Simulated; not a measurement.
# LaGe3Rh: elastic constants

The task, for LaGe3Rh: relax to small forces and stress and compute the elastic constants.

Computed with an electronic-structure code (DFT PBE, scalar-relativistic, plane waves, PAW, unless a step's input says otherwise).

1 further run of the same task is left out (set aside as unsound or not needed).

**The experiment to reproduce.**

From “Discovery of Superconductivity and Electron-Phonon Drag in the Non-Centrosymmetric Weyl Semimetal LaRhGe3”, 2023, arxiv:2311.11402, for a bulk crystal of LaGe3Rh: debye temperature 341 ± 10 K.

The results are compared with them further down.

## (1) The system as given

Symmetry: I4mm, No. 107, tetragonal system. The conventional cell has a = 4.461 Å, b = 4.461 Å, c = 10.162 Å, α = 90.00°, β = 90.00°, γ = 90.00°. La (site symmetry 4mm) has 12 Ge at 3.25 to 3.48 Å and 5 Rh at 3.46 to 3.55 Å as nearest neighbours. Ge (site symmetry 2mm) is surrounded by 2 Rh at 2.46 Å and 2 Ge at 2.75 Å. Around Ge (site symmetry 4mm) lie 1 Rh at 2.42 Å and 4 Ge at 2.75 Å. Rh (site symmetry 4mm) is surrounded by 5 Ge at 2.42 to 2.46 Å.

Coordinates:

```cif
data_structure
_symmetry_space_group_name_H-M 'I4mm'
_symmetry_Int_Tables_number 107
_cell_length_a 4.4607
_cell_length_b 4.4607
_cell_length_c 10.1624
_cell_angle_alpha 90.000
_cell_angle_beta 90.000
_cell_angle_gamma 90.000
_cell_volume 202.21
loop_
_atom_site_label
_atom_site_type_symbol
_atom_site_symmetry_multiplicity
_atom_site_Wyckoff_symbol
_atom_site_fract_x
_atom_site_fract_y
_atom_site_fract_z
_atom_site_occupancy
La1 La 2 a 0.50000 0.50000 0.07907 1
Ge1 Ge 4 b 0.50000 0.00000 0.34169 1
Ge2 Ge 2 a 0.00000 0.00000 0.00055 1
Rh1 Rh 2 a 0.00000 0.00000 0.23879 1
```

It goes back to an entry of the Materials Project, which need not be the stable form.

This cell was relaxed beforehand with the same method: volume 20.22 Å³/atom, gap on the mesh none (metal).

## (2) Tight relaxation for the response runs, with the smearing for a metal

Response functions are second derivatives at a minimum, so forces and stress are first brought close to zero on the mesh and occupations that the response runs use.

input.yaml reads:

```yaml
crystal:
  lattice:
    - [-2.2303315817, 2.2303315817, 5.0811815535]
    - [2.2303315817, -2.2303315817, 5.0811815535]
    - [2.2303315817, 2.2303315817, -5.0811815535]
  atoms:
    - { symbol: La, position: [0.5790714035, 0.5790714035, 0.0] }
    - { symbol: Ge, position: [0.3416888585, 0.8416888585, 0.5] }
    - { symbol: Ge, position: [0.8416888585, 0.3416888585, 0.5] }
    - { symbol: Ge, position: [0.0005524543, 0.0005524543, 0.0] }
    - { symbol: Rh, position: [0.2387909952, 0.2387909952, 0.0] }
basis:
  ecutwfc: 420
kpoints:
  mp_grid: { grid: [12, 12, 12] }
hamiltonian:
  xc: pbe
scf:
  occupations: { method: fermi_dirac, width: 0.15 }
output:
  forces: true
  stress: true
  eigenvalues: true
relax:
  adjacent_minimum: "off"
  f_tol: 0.001
  max_steps: 60
  cell: { stress_tol: 0.01 }
```

Launch:

```sh
$ dft run input.yaml --threads 2 --pin off --max-ram 5120MiB --backend cpu --events-out ev --progress --plain --runs-dir out
```

Output:

```text
Warning: RAYON_NUM_THREADS=2 ignored (pool sized by the plan → 2); use --threads N
band count auto-derived: 43 (N_el = 70.0; filled up to band 35; 42 by the electrons, moments and atoms)
Engine: dft, x86_64-unknown-linux-gnu
Pseudopotentials: kind: paw
Pseudopotential: La, paw, valence charge 11, recommended cutoff 420 eV (normal), La.paw
Pseudopotential: Ge, paw, valence charge 14, recommended cutoff 420 eV (normal), Ge.paw
Pseudopotential: Rh, paw, valence charge 17, recommended cutoff 420 eV (normal), Rh.paw
Functional definition: PBE
  parameter kappa = 0.804
  parameter beta = 0.06672455060314922
  exchange = pbe_x(kappa = kappa, mu = beta*pi^2/3)
  correlation = pbe_c(beta = beta)
Crystal: 5 atoms, lattice volume = 101.103 Å³
Basis set: ecut = 420 eV, 1985 PW (Γ), exchange–correlation on 80×80×80 points (8 copies of the dense FFT grid, shifted against one another)
Bands: 43, of which v1, the nominal top of the filled ones, is band 35 counted from 1 (34 counted from 0)
Symmetry: 8 space group operations
Space group: I4mm (ITA 107), of the structure as read, at distance tolerance 4.7e-5 Å
k-points: 163 of 1728 (time reversal used)
Non-local potential: La, projectors of the file, l = 0: 3, l = 1: 2, l = 2: 2, l = 3: 3
Non-local potential: Ge, projectors of the file, l = 0: 2, l = 1: 2, l = 2: 3, l = 3: 1
Non-local potential: Rh, projectors of the file, l = 0: 3, l = 1: 2, l = 2: 2, l = 3: 1
PAW form: soft (Blöchl's): semilocal exchange-correlation on the pseudo side does not see the compensation charge
PAW one-centre angular grid: La, 590 points (default); XC on 64 Gauss nodes
PAW one-centre angular grid: Ge, 590 points (default); XC on 64 Gauss nodes
PAW one-centre angular grid: Rh, 590 points (default); XC on 64 Gauss nodes
Initial density: superposition of atomic densities (neutral atoms: chi_scale 0, normalization atom), corrected by the library's trained network
Initial wavefunctions: pseudopotential atomic-orbital guess
Functional: x = pbe(κ = 0.804, μ = 0.2195149727645171), c = pbe(β = 0.06672455060314922)
SCF iter   1: F=—  HF=-25541.812929 eV  |F-HF|=—  |Δ(HF+E_count)|=         —  Δρ=3.12e-3  dr2=9.11e-3  ethr=1.77e-3  ⟨swp⟩=5.5  Hψ=22017  notcnv=0
preconditioner: auto → Kerker (q_TF=auto, 2.566 Å⁻¹)  [metal: Δε(μ)=0.009 eV  Ē_g=17.205 eV  σ=0.150 eV  W_gap=0.01  n_scr=32 (ndim 8)  ℏωp=28.6 eV  f_vac=0.000  D(μ)=1.75/eV (n_scr^D=10)]
SCF iter   2: F=—  HF=-25541.814399 eV  |F-HF|=—  |Δ(HF+E_count)|=   1.47e-3  Δρ=1.77e-3  dr2=2.94e-3  ethr=1.30e-5  ⟨swp⟩=2.0  Hψ=13553  notcnv=0
SCF iter   3: F=—  HF=-25541.814790 eV  |F-HF|=—  |Δ(HF+E_count)|=   3.91e-4  Δρ=3.27e-4  dr2=1.71e-4  ethr=4.20e-6  ⟨swp⟩=2.0  Hψ=8994  notcnv=0
SCF iter   4: F=—  HF=-25541.814795 eV  |F-HF|=—  |Δ(HF+E_count)|=   5.45e-6  Δρ=1.68e-4  dr2=3.56e-5  ethr=2.44e-7  ⟨swp⟩=2.3  Hψ=11784  notcnv=0
SCF iter   5: F=—  HF=-25541.814783 eV  |F-HF|=—  |Δ(HF+E_count)|=   1.24e-5  Δρ=6.29e-5  dr2=5.12e-6  ethr=5.08e-8  ⟨swp⟩=2.0  Hψ=11994  notcnv=0
SCF iter   6: F=—  HF=-25541.814783 eV  |F-HF|=—  |Δ(HF+E_count)|=   2.39e-7  Δρ=3.35e-5  dr2=1.68e-6  ethr=7.31e-9  ⟨swp⟩=2.1  Hψ=12365  notcnv=0
SCF iter   7: F=—  HF=-25541.814782 eV  |F-HF|=—  |Δ(HF+E_count)|=   4.48e-7  Δρ=1.03e-5  dr2=1.56e-7  ethr=2.41e-9  ⟨swp⟩=2.0  Hψ=11995  notcnv=0
SCF iter   8: F=-25541.814782 eV  HF=-25541.814782 eV  |F-HF|=8.13e-9  |Δ(HF+E_count)|=   5.14e-9  Δρ=2.99e-6  dr2=1.22e-8  ethr=1.43e-10  ⟨swp⟩=6.4  Hψ=29238  notcnv=0
SCF 1 converged in 8 iterations: F = -25541.814782 eV  dr2 = 1.22e-8
relax step   1: F+E_penalty+E_count = -25541.81478236 eV  Δ(F+E_penalty+E_count) = +0.000e0 eV  max|allowed force component| = 1.843e-2 eV/Å  Δτ_max = 0.0000 Å  P = +0.087 GPa  Ω = 101.103 Å³  (8 SCF iters, dr2 threshold 1.00e-7 eV, accepted)
Crystal: 5 atoms, lattice volume = 101.229 Å³
Initial density: handed on by an earlier stage of this run
Initial wavefunctions: those handed on with the density
iter 1 solved again at ethr=8.06e-7 eV; its pass at ethr=3.10e-3 eV (dr2=5.64e-4 eV) is discarded
SCF iter   1: F=—  HF=-25541.815059 eV  |F-HF|=—  |Δ(HF+E_count)|=         —  Δρ=4.48e-4  dr2=5.49e-4  ethr=8.06e-7  ⟨swp⟩=2.2  Hψ=30951  notcnv=0
preconditioner: auto → Kerker (q_TF=auto, 2.566 Å⁻¹)  [metal: Δε(μ)=0.004 eV  Ē_g=17.239 eV  σ=0.150 eV  W_gap=0.01  n_scr=32 (ndim 8)  ℏωp=28.6 eV  f_vac=0.000  D(μ)=1.76/eV (n_scr^D=10)]
SCF iter   2: F=—  HF=-25541.814999 eV  |F-HF|=—  |Δ(HF+E_count)|=   6.02e-5  Δρ=2.31e-4  dr2=1.84e-4  ethr=7.84e-7  ⟨swp⟩=1.0  Hψ=7012  notcnv=0
SCF iter   3: F=—  HF=-25541.814958 eV  |F-HF|=—  |Δ(HF+E_count)|=   4.11e-5  Δρ=8.53e-5  dr2=2.67e-5  ethr=2.63e-7  ⟨swp⟩=2.0  Hψ=8822  notcnv=0
SCF iter   4: F=—  HF=-25541.814948 eV  |F-HF|=—  |Δ(HF+E_count)|=   9.22e-6  Δρ=2.85e-5  dr2=1.22e-6  ethr=3.82e-8  ⟨swp⟩=2.0  Hψ=12128  notcnv=0
SCF iter   5: F=—  HF=-25541.814948 eV  |F-HF|=—  |Δ(HF+E_count)|=   1.35e-7  Δρ=1.50e-5  dr2=2.05e-7  ethr=1.75e-9  ⟨swp⟩=2.0  Hψ=12202  notcnv=0
SCF iter   6: F=-25541.814948 eV  HF=-25541.814948 eV  |F-HF|=5.39e-9  |Δ(HF+E_count)|=   1.09e-7  Δρ=6.07e-6  dr2=4.03e-8  ethr=7.59e-11  ⟨swp⟩=5.4  Hψ=28234  notcnv=0
SCF 2 converged in 6 iterations: F = -25541.814948 eV  dr2 = 4.03e-8
relax step   2: F+E_penalty+E_count = -25541.81494809 eV  Δ(F+E_penalty+E_count) = -1.657e-4 eV  max|allowed force component| = 4.854e-3 eV/Å  Δτ_max = 0.0049 Å  P = -0.048 GPa  Ω = 101.229 Å³  energy of the carried Pulay correction = -2.986e-5 eV  (6 SCF iters, dr2 threshold 5.31e-8 eV, accepted)
Crystal: 5 atoms, lattice volume = 101.169 Å³
iter 1 solved again at ethr=2.91e-8 eV; its pass at ethr=3.10e-3 eV (dr2=2.04e-5 eV) is discarded
SCF iter   1: F=—  HF=-25541.814974 eV  |F-HF|=—  |Δ(HF+E_count)|=         —  Δρ=1.06e-4  dr2=2.22e-5  ethr=2.91e-8  ⟨swp⟩=2.0  Hψ=30764  notcnv=0
preconditioner: auto → Kerker (q_TF=auto, 2.566 Å⁻¹)  [metal: Δε(μ)=0.006 eV  Ē_g=17.236 eV  σ=0.150 eV  W_gap=0.01  n_scr=32 (ndim 8)  ℏωp=28.6 eV  f_vac=0.000  D(μ)=1.76/eV (n_scr^D=10)]
SCF iter   2: F=—  HF=-25541.814972 eV  |F-HF|=—  |Δ(HF+E_count)|=   2.61e-6  Δρ=4.10e-5  dr2=3.49e-6  ethr=2.91e-8  ⟨swp⟩=2.0  Hψ=7904  notcnv=0
SCF iter   3: F=—  HF=-25541.814973 eV  |F-HF|=—  |Δ(HF+E_count)|=   1.38e-6  Δρ=1.31e-5  dr2=3.76e-7  ethr=4.99e-9  ⟨swp⟩=2.0  Hψ=8213  notcnv=0
SCF iter   4: F=—  HF=-25541.814973 eV  |F-HF|=—  |Δ(HF+E_count)|=   8.30e-8  Δρ=2.87e-6  dr2=1.60e-8  ethr=5.37e-10  ⟨swp⟩=2.0  Hψ=12472  notcnv=0
iter 5 did not close the SCF: its close was put off for the readings that it lacked (scf_convergence_deferred on its scf_iter line)
SCF iter   5: F=-25541.814973 eV  HF=-25541.814973 eV  |F-HF|=5.45e-9  |Δ(HF+E_count)|=   1.78e-9  Δρ=1.56e-6  dr2=2.64e-9  ethr=2.29e-11  ⟨swp⟩=2.0  Hψ=12166  notcnv=0
SCF iter   6: F=-25541.814973 eV  HF=-25541.814973 eV  |F-HF|=3.38e-10  |Δ(HF+E_count)|=   2.20e-9  Δρ=6.44e-7  dr2=5.48e-10  ethr=3.76e-12  ⟨swp⟩=3.0  Hψ=26885  notcnv=0
SCF 3 converged in 6 iterations: F = -25541.814973 eV  dr2 = 5.48e-10
relax step   3: F+E_penalty+E_count = -25541.81497312 eV  Δ(F+E_penalty+E_count) = -2.503e-5 eV  max|allowed force component| = 1.854e-3 eV/Å  Δτ_max = 0.0008 Å  P = +0.006 GPa  Ω = 101.169 Å³  energy of the carried Pulay correction = -1.558e-5 eV  (6 SCF iters, dr2 threshold 6.97e-9 eV, accepted)
Crystal: 5 atoms, lattice volume = 101.175 Å³
iter 1 solved again at ethr=1.12e-9 eV; its pass at ethr=3.10e-3 eV (dr2=7.84e-7 eV) is discarded
SCF iter   1: F=—  HF=-25541.814974 eV  |F-HF|=—  |Δ(HF+E_count)|=         —  Δρ=2.09e-5  dr2=8.24e-7  ethr=1.12e-9  ⟨swp⟩=2.0  Hψ=30828  notcnv=0
preconditioner: auto → Kerker (q_TF=auto, 2.566 Å⁻¹)  [metal: Δε(μ)=0.010 eV  Ē_g=17.234 eV  σ=0.150 eV  W_gap=0.02  n_scr=32 (ndim 8)  ℏωp=28.6 eV  f_vac=0.000  D(μ)=1.76/eV (n_scr^D=10)]
SCF iter   2: F=—  HF=-25541.814973 eV  |F-HF|=—  |Δ(HF+E_count)|=   1.80e-6  Δρ=1.04e-5  dr2=2.46e-7  ethr=1.12e-9  ⟨swp⟩=1.5  Hψ=7109  notcnv=0
SCF iter   3: F=—  HF=-25541.814973 eV  |F-HF|=—  |Δ(HF+E_count)|=   5.28e-8  Δρ=3.67e-6  dr2=4.25e-8  ethr=3.51e-10  ⟨swp⟩=2.2  Hψ=9044  notcnv=0
SCF iter   4: F=—  HF=-25541.814973 eV  |F-HF|=—  |Δ(HF+E_count)|=   1.04e-8  Δρ=1.08e-6  dr2=1.60e-9  ethr=6.08e-11  ⟨swp⟩=2.0  Hψ=11572  notcnv=0
iter 5 did not close the SCF: its close was put off for the readings that it lacked (scf_convergence_deferred on its scf_iter line)
SCF iter   5: F=-25541.814973 eV  HF=-25541.814973 eV  |F-HF|=2.22e-10  |Δ(HF+E_count)|=  1.38e-10  Δρ=3.75e-7  dr2=1.20e-10  ethr=2.28e-12  ⟨swp⟩=2.0  Hψ=12338  notcnv=0
SCF iter   6: F=-25541.814973 eV  HF=-25541.814973 eV  |F-HF|=3.27e-11  |Δ(HF+E_count)|=  8.00e-11  Δρ=1.76e-7  dr2=3.46e-11  ethr=1.00e-12  ⟨swp⟩=3.0  Hψ=28543  notcnv=0
SCF 4 converged in 6 iterations: F = -25541.814973 eV  dr2 = 3.46e-11
relax step   4: F+E_penalty+E_count = -25541.81497256 eV  Δ(F+E_penalty+E_count) = +5.610e-7 eV  max|allowed force component| = 1.639e-4 eV/Å  Δτ_max = 0.0002 Å  P = +0.001 GPa  Ω = 101.175 Å³  energy of the carried Pulay correction = -1.699e-5 eV  (6 SCF iters, dr2 threshold 4.77e-10 eV, accepted)
Initial wavefunctions: pseudopotential atomic-orbital guess (no wavefunctions were taken with the density)
iter 1 solved again at ethr=1.46e-7 eV; its pass at ethr=3.10e-3 eV (dr2=1.02e-4 eV) is discarded
SCF iter   1: F=—  HF=-25541.814917 eV  |F-HF|=—  |Δ(HF+E_count)|=         —  Δρ=1.17e-4  dr2=2.85e-7  ethr=1.46e-7  ⟨swp⟩=3.5  Hψ=43747  notcnv=0
SCF iter   2: F=—  HF=-25541.814972 eV  |F-HF|=—  |Δ(HF+E_count)|=   5.53e-5  Δρ=5.93e-5  dr2=7.33e-8  ethr=4.08e-10  ⟨swp⟩=2.5  Hψ=12379  notcnv=0
SCF iter   3: F=—  HF=-25541.814992 eV  |F-HF|=—  |Δ(HF+E_count)|=   1.95e-5  Δρ=3.07e-7  dr2=3.67e-11  ethr=1.05e-10  ⟨swp⟩=1.1  Hψ=7018  notcnv=0
SCF iter   4: F=—  HF=-25541.814992 eV  |F-HF|=—  |Δ(HF+E_count)|=    0.00e0  Δρ=1.13e-7  dr2=9.12e-12  ethr=1.00e-12  ⟨swp⟩=2.0  Hψ=12231  notcnv=0
SCF iter   5: F=—  HF=-25541.814992 eV  |F-HF|=—  |Δ(HF+E_count)|=  7.28e-12  Δρ=4.89e-8  dr2=2.59e-12  ethr=1.00e-12  ⟨swp⟩=1.0  Hψ=7009  notcnv=0
iter 6 did not close the SCF: its close was put off for the readings that it lacked (scf_convergence_deferred on its scf_iter line)
SCF iter   6: F=-25541.814992 eV  HF=-25541.814992 eV  |F-HF|=7.28e-12  |Δ(HF+E_count)|=    0.00e0  Δρ=1.46e-8  dr2=4.66e-13  ethr=1.00e-12  ⟨swp⟩=1.0  Hψ=7009  notcnv=0
iter 7 did not close the SCF: its close was put off for the readings that it lacked (scf_convergence_deferred on its scf_iter line)
SCF iter   7: F=-25541.814992 eV  HF=-25541.814992 eV  |F-HF|=3.64e-12  |Δ(HF+E_count)|=  3.64e-12  Δρ=4.84e-9  dr2=3.18e-14  ethr=1.00e-12  ⟨swp⟩=1.0  Hψ=7009  notcnv=0
iter 8 did not close the SCF: its close was put off for the readings that it lacked (scf_convergence_deferred on its scf_iter line)
SCF iter   8: F=-25541.814992 eV  HF=-25541.814992 eV  |F-HF|=7.28e-12  |Δ(HF+E_count)|=  3.64e-12  Δρ=1.82e-9  dr2=2.90e-15  ethr=1.00e-12  ⟨swp⟩=1.0  Hψ=7009  notcnv=0
iter 9 did not close the SCF: its close was put off for the readings that it lacked (scf_convergence_deferred on its scf_iter line)
SCF iter   9: F=-25541.814992 eV  HF=-25541.814992 eV  |F-HF|=7.28e-12  |Δ(HF+E_count)|=  7.28e-12  Δρ=6.97e-10  dr2=6.26e-16  ethr=1.00e-12  ⟨swp⟩=1.0  Hψ=7009  notcnv=0
SCF iter  10: F=-25541.814992 eV  HF=-25541.814992 eV  |F-HF|=7.28e-12  |Δ(HF+E_count)|=    0.00e0  Δρ=2.94e-10  dr2=1.31e-16  ethr=1.00e-12  ⟨swp⟩=2.6  Hψ=19979  notcnv=0
SCF 5 converged in 10 iterations: F = -25541.814992 eV  dr2 = 1.31e-16
relax step   5: F+E_penalty+E_count = -25541.81499160 eV  Δ(F+E_penalty+E_count) = -1.904e-5 eV  max|allowed force component| = 1.647e-4 eV/Å  Δτ_max = 0.0000 Å  P = +0.001 GPa  Ω = 101.175 Å³  stress off target by 1.02e-3 GPa  SCF on the basis re-selected at this cell (its energy is not comparable with the rows above)  (10 SCF iters)
basis re-selected at this cell: Δ(F+E_penalty+E_count) = -1.904e-5 eV, ΔP = -0.000 GPa vs the last step (what re-selecting the basis moved, of the pressure what is left beyond the Pulay correction that the steps carried, after the strain that the cell walked since its last selection, with what the two solves' SCF thresholds leave and, on support functions, any second-order correction that the steps lacked; it is no measure of the basis error at this ecutwfc). This SCF's stress stands 1.02e-3 GPa from its target on what of the cell is left free (relax.cell.stress_tol is 1.00e-2 GPa) and its largest allowed force component is 1.65e-4 eV/Å (relax.f_tol is 1.00e-3 eV/Å): within both
SCF converged after 10 iterations
Free energy (F): -25541.814992 eV
Harris-Foulkes:  -25541.814992 eV  (|F-HF|=7.28e-12)
Internal energy: -25541.683899 eV  (E = F + TS)
E sigma→0 (E₀):  -25541.749445 eV
Entropy (-TS):   -0.131093 eV (-26.219 meV/atom)
Fermi energy:    13.348346 eV
--- Per-component energies (eV) ---
  E_band       = -501.040904
  E_kinetic    = 1101.512944
  E_local      = -9602.720879  (includes V_loc(G=0)·N_el)
  E_nonlocal   = 1704.106147
  E_hartree    = 4094.516122
  E_xc         = -589.837670
  E_vxc        = -622.551956  (∫ρ·V_xc dr)
  E_paw        = -15061.712422  (= ΣΔE_a)
  E_vpaw       = -1270.421314  (= ΣTr[D̂ρ^β])
  E_aug_tail   = 0.001911  (compensation charges beyond the density's cutoff)
  E_ewald      = -7187.550051
  E_smearing   = -0.131093  (= −TS)
  E_closure    = 0.000000  (closes the sum)
  Σ components = -25541.814992   (vs F -25541.814992, Δ=0.00e0)
--- Forces (eV/Å), atoms counted from 1 ---
  atom   1  La     0.00000000    -0.00000000    -0.00016468
  atom   2  Ge     0.00000000    -0.00000000     0.00011073
  atom   3  Ge    -0.00000000     0.00000000     0.00011073
  atom   4  Ge    -0.00000000    -0.00000000    -0.00005444
  atom   5  Rh    -0.00000000     0.00000000    -0.00000231
  max |Σ_I F_I| component: 1.48e-8 eV/Å
--- Stress (GPa, compression-positive) ---
        0.001016       0.000000      -0.000000
        0.000000       0.001016      -0.000000
       -0.000000      -0.000000      -0.000311
  P = ⅓ Tr σ = 0.0006 GPa (0.006 kbar)
--- Band table (eV; the first three rows and the last of 163) ---
  k-point 0: bands = ["-65.1245", "-33.0643", "-33.0643", "-33.0484", "-19.4404", "-11.2473", "-11.2357", "-11.2164", "-11.2164", "-11.2098", "-11.1373", "-11.1332", "-11.1233", "-11.1167", "-11.1167", "-11.0849", "-11.0536", "-11.0429", "-11.0304", "-11.0304", "-3.2674", "-3.1224", "-3.1224", "1.6492", "6.1947", "6.2781", "8.8494", "8.8494", "10.0152", "10.3525", "10.8011", "10.9672", "11.8986", "11.8986", "13.4797", "13.4797", "14.2178", "14.6301", "15.2134", "15.2252", "15.2252", "15.3560", "15.3772"]
  k-point 1: bands = ["-65.1245", "-33.0644", "-33.0644", "-33.0484", "-19.4392", "-11.2467", "-11.2325", "-11.2167", "-11.2152", "-11.2110", "-11.1406", "-11.1320", "-11.1223", "-11.1194", "-11.1165", "-11.0840", "-11.0541", "-11.0438", "-11.0306", "-11.0303", "-3.2641", "-3.1426", "-3.1347", "1.7663", "6.0760", "6.1952", "8.7070", "8.9405", "10.1666", "10.5972", "10.7289", "10.9129", "11.9637", "12.0517", "12.7749", "13.1610", "14.5566", "14.7957", "15.2045", "15.2097", "15.2332", "15.3644", "15.3875"]
  k-point 2: bands = ["-65.1245", "-33.0646", "-33.0646", "-33.0482", "-19.4358", "-11.2452", "-11.2235", "-11.2184", "-11.2133", "-11.2124", "-11.1499", "-11.1286", "-11.1258", "-11.1196", "-11.1161", "-11.0821", "-11.0547", "-11.0460", "-11.0314", "-11.0303", "-3.2578", "-3.1893", "-3.1682", "2.0965", "5.6406", "6.1474", "8.5371", "9.1397", "10.2623", "10.5168", "10.8367", "11.0784", "11.8125", "12.0746", "12.3729", "12.9556", "14.8380", "14.9501", "15.1692", "15.1967", "15.2433", "15.3783", "15.4207"]
  k-point 162: bands = ["-65.1245", "-33.0643", "-33.0643", "-33.0485", "-19.4392", "-11.2481", "-11.2354", "-11.2166", "-11.2166", "-11.2095", "-11.1373", "-11.1303", "-11.1249", "-11.1166", "-11.1166", "-11.0852", "-11.0528", "-11.0441", "-11.0299", "-11.0299", "-3.3860", "-3.1300", "-3.1300", "2.3533", "5.1418", "6.0817", "9.2955", "9.2955", "9.3244", "10.8378", "11.0654", "11.0654", "11.2726", "13.1708", "14.2712", "14.2712", "14.4101", "14.7009", "14.9995", "15.1966", "15.2630", "15.2630", "15.4247"]
--- Relaxed structure (4 steps of the walk, 4 accepted, 1 SCFs on fresh bases) ---
  F+E_penalty+E_count = -25541.81499160 eV   max|allowed force component| = 1.647e-4 eV/Å   (the final SCF, on the basis selected at the relaxed cell)
  cell:  # Å, volume = 101.1746 Å³
    - [-2.2329659230925065, 2.2329659230925065, 5.072793183597057]
    - [2.2329659230925065, -2.2329659230925065, 5.072793183597057]
    - [2.2329659230925065, 2.2329659230925065, -5.072793183597057]
  atoms:
    - { symbol: La, position: [0.5795505253942718, 0.5795505253942718, -6.950317187137647e-34] }
    - { symbol: Ge, position: [0.3415982643856466, 0.8415982643856466, 0.5] }
    - { symbol: Ge, position: [0.8415982643856466, 0.3415982643856466, 0.5] }
    - { symbol: Ge, position: [0.0001657877816207861, 0.0001657877816207861, -1.1130996852075237e-33] }
    - { symbol: Rh, position: [0.23887972805281413, 0.23887972805281413, 4.196697827456345e-34] }
```

Run time: 57 s. Hardware: 2 threads of AMD EPYC 9R45 (Zen 5), shared host; peak memory 0.89 GiB.

Step by step:

```csv
step,energy from step 1 (eV/cell),largest force component (eV/Å),pressure (GPa),volume (Å³)
1,0.0000,0.0184,0.09,101.10
2,-0.0002,0.0049,-0.05,101.23
3,-0.0002,0.0019,0.01,101.17
4,-0.0002,0.0002,0.00,101.17
5,-0.0002,0.0002,0.00,101.17
```

Step 1 is the start. Step 5 repeats the geometry before it on a plane-wave basis chosen anew for that cell, so its energy need not be comparable with the rows above.

Lengths and angles in the start's conventional setting:

|  | before | after | change |
| --- | --- | --- | --- |
| a (Å) | 4.461 | 4.466 | +0.1 % |
| b (Å) | 4.461 | 4.466 | +0.1 % |
| c (Å) | 10.162 | 10.146 | -0.2 % |
| volume (Å³/atom) | 20.22 | 20.23 | +0.1 % |
| shortest distance (Å) | 2.421 | 2.422 | 0.0 % |
| space group (0.01 Å) | I4mm | I4mm | same |

Forces and stress were held to the start's 8 operations: a distortion of lower symmetry was not tested.

(Part 1 of 2 ends here.)
